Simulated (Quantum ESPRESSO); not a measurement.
# NiPt (R-3m) in Quantum ESPRESSO: a series of runs, part 2 of 2

Quantum ESPRESSO 7.5. The steps go on from the part before.

### 4 Single point, LDA, collinear spin, ferromagnetic start, 13.15 Å³/atom

The input, pw.in:

```
&CONTROL
  calculation = 'scf'
  prefix = 'pwscf'
  outdir = './tmp'
  pseudo_dir = './pseudo'
  tprnfor = .true.
  tstress = .true.
  disk_io = 'nowf'
/
&SYSTEM
  ibrav = 0
  nat = 2
  ntyp = 2
  ecutwfc = 45
  ecutrho = 360
  nbnd = 28
  occupations = 'smearing'
  smearing = 'fd'
  degauss = 0.00367493
  nspin = 2
  starting_magnetization(1) = 0
  starting_magnetization(2) = 0.0556
/
&ELECTRONS
  conv_thr = 4d-10
  electron_maxstep = 120
  mixing_beta = 0.3
/
ATOMIC_SPECIES
Pt   195.0840 pt_lda_v1.4.uspp.F.UPF
Ni    58.6934 ni_lda_v1.4.uspp.F.UPF
CELL_PARAMETERS angstrom
   1.3445150060    0.7762561006    4.2012576114
  -1.3445150060    0.7762561006    4.2012576114
   0.0000000000   -1.5525122013    4.2012576114
ATOMIC_POSITIONS crystal
Pt     0.5000000000    0.5000000000    0.5000000000
Ni     0.0000000000    0.0000000000    0.0000000000
K_POINTS automatic
11 11 11 0 0 0
```

Command:

```bash
$ OMP_NUM_THREADS=1 mpirun -n 2 pw.x -nk 2 -in pw.in > pw.out
```

Run time: 2.8 min. Hardware: 2 MPI ranks of Arm Neoverse V2, shared host; peak memory 0.3 GiB.

It converged, with:

| Quantity | Value |
| --- | --- |
| Free energy | -7537.6796 eV |
| Pressure | -9.4 GPa |
| Band gap on the k mesh | none (metal or under the smearing width) |
| Net moment | 1.01 μB per cell |
| Absolute moment | 1.09 μB per cell |
| Site moments | Pt +0.24; Ni +0.80 μB |
| Valence electrons inside the program's atomic spheres | Pt 13.57; Ni 16.90 |

### 5 Single point, LDA, collinear spin, ferromagnetic start, 13.42 Å³/atom

Edit pw.in of step 4 so:

```diff
@@ -32,5 +32,5 @@
 CELL_PARAMETERS angstrom
-   1.3445150060    0.7762561006    4.2012576114
-  -1.3445150060    0.7762561006    4.2012576114
-   0.0000000000   -1.5525122013    4.2012576114
+   1.3535998424    0.7815012334    4.2296453483
+  -1.3535998424    0.7815012334    4.2296453483
+   0.0000000000   -1.5630024668    4.2296453483
 ATOMIC_POSITIONS crystal
```

Command:

```bash
$ OMP_NUM_THREADS=1 mpirun -n 2 pw.x -nk 2 -in pw.in > pw.out
```

It took 2.7 min on 2 MPI ranks of Arm Neoverse V2, shared host; peak memory 0.3 GiB.

It converged, with:

| Quantity | Value |
| --- | --- |
| Free energy | -7537.6423 eV |
| Pressure | -13.8 GPa |
| Band gap on the k mesh | none (metal or under the smearing width) |
| Net moment | 1.02 μB per cell |
| Absolute moment | 1.11 μB per cell |
| Site moments | Pt +0.24; Ni +0.81 μB |
| Valence electrons inside the program's atomic spheres | Pt 13.61; Ni 16.91 |

### 6 Single point, LDA, collinear spin, ferromagnetic start, 13.69 Å³/atom

Edit pw.in of step 5 so:

```diff
@@ -32,5 +32,5 @@
 CELL_PARAMETERS angstrom
-   1.3535998424    0.7815012334    4.2296453483
-  -1.3535998424    0.7815012334    4.2296453483
-   0.0000000000   -1.5630024668    4.2296453483
+   1.3625643410    0.7866768891    4.2576570610
+  -1.3625643410    0.7866768891    4.2576570610
+   0.0000000000   -1.5733537782    4.2576570610
 ATOMIC_POSITIONS crystal
```

Potentials or basis: GBRV 1.5 LDA.

Command:

```bash
$ OMP_NUM_THREADS=1 mpirun -n 2 pw.x -nk 2 -in pw.in > pw.out
```

It took 2.7 min on 2 MPI ranks of Arm Neoverse V2, shared host; peak memory 0.32 GiB.

Results (log left out):

```
Free energy                                           : -7537.5913 eV
Pressure                                              : -17.5 GPa
Band gap on the k mesh                                : none (metal or under the smearing width)
Net moment                                            : 1.03 μB per cell
Absolute moment                                       : 1.12 μB per cell
Site moments                                          : Pt +0.24; Ni +0.83 μB
Valence electrons inside the program's atomic spheres : Pt 13.65; Ni 16.92
```

### 7 Single point, LDA, collinear spin, ferromagnetic start, 13.96 Å³/atom

Edit pw.in of step 6 so:

```diff
@@ -32,5 +32,5 @@
 CELL_PARAMETERS angstrom
-   1.3625643410    0.7866768891    4.2576570610
-  -1.3625643410    0.7866768891    4.2576570610
-   0.0000000000   -1.5733537782    4.2576570610
+   1.3714124093    0.7917853237    4.2853049595
+  -1.3714124093    0.7917853237    4.2853049595
+   0.0000000000   -1.5835706474    4.2853049595
 ATOMIC_POSITIONS crystal
```

Command:

```bash
$ OMP_NUM_THREADS=1 mpirun -n 2 pw.x -nk 2 -in pw.in > pw.out
```

Run time: 2.8 min. Hardware: 2 MPI ranks of Arm Neoverse V2, shared host; peak memory 0.32 GiB.

The run converged. Its results:

* Free energy: -7537.5283 eV
* Pressure: -20.9 GPa
* Band gap on the k mesh: none (metal or under the smearing width)
* Net moment: 1.04 μB per cell
* Absolute moment: 1.13 μB per cell
* Site moments: Pt +0.24; Ni +0.84 μB
* Valence electrons inside the program's atomic spheres: Pt 13.69; Ni 16.93

### 8 Single point, LDA, collinear spin, ferromagnetic start, 14.23 Å³/atom

Edit pw.in of step 7 so:

```diff
@@ -32,5 +32,5 @@
 CELL_PARAMETERS angstrom
-   1.3714124093    0.7917853237    4.2853049595
-  -1.3714124093    0.7917853237    4.2853049595
-   0.0000000000   -1.5835706474    4.2853049595
+   1.3801477557    0.7968286783    4.3126006314
+  -1.3801477557    0.7968286783    4.3126006314
+   0.0000000000   -1.5936573566    4.3126006314
 ATOMIC_POSITIONS crystal
```

Command:

```bash
$ OMP_NUM_THREADS=1 mpirun -n 2 pw.x -nk 2 -in pw.in > pw.out
```

Run time: 2.8 min. Hardware: 2 MPI ranks of Arm Neoverse V2, shared host; peak memory 0.32 GiB.

Results (log left out):

```yaml
Free_energy: -7537.4548 eV
Pressure: -23.8 GPa
Band_gap_on_the_k_mesh: none (metal or under the smearing width)
Net_moment: 1.05 μB per cell
Absolute_moment: 1.14 μB per cell
Site_moments: Pt +0.24; Ni +0.85 μB
Valence_electrons_inside_the_program's_atomic_spheres: Pt 13.72; Ni 16.94
```

### 9 Equation of state, LDA, collinear spin, ferromagnetic start

Potentials or basis: GBRV 1.5 LDA.

No new run: the results of the series are fitted here.

What came out:

* Equilibrium volume: 12.69 Å³/atom
* Bulk modulus at fixed shape and positions: 274 GPa
* Pressure derivative of the bulk modulus: 5.1

Energy against volume, from the lowest point:
| volume (Å³/atom) | energy (meV/atom) |
| --- | --- |
| 12.617 | 0.00 |
| 12.886 | 2.00 |
| 13.154 | 12.88 |
| 13.423 | 31.56 |
| 13.691 | 57.05 |
| 13.960 | 88.56 |
| 14.228 | 125.31 |

Caveat: the cell was scaled at fixed shape and fractional positions, which overstates the stiffness of a crystal with free parameters, most of all of layers and chains. Spin-orbit coupling is left out, which matters for the levels of Pt.
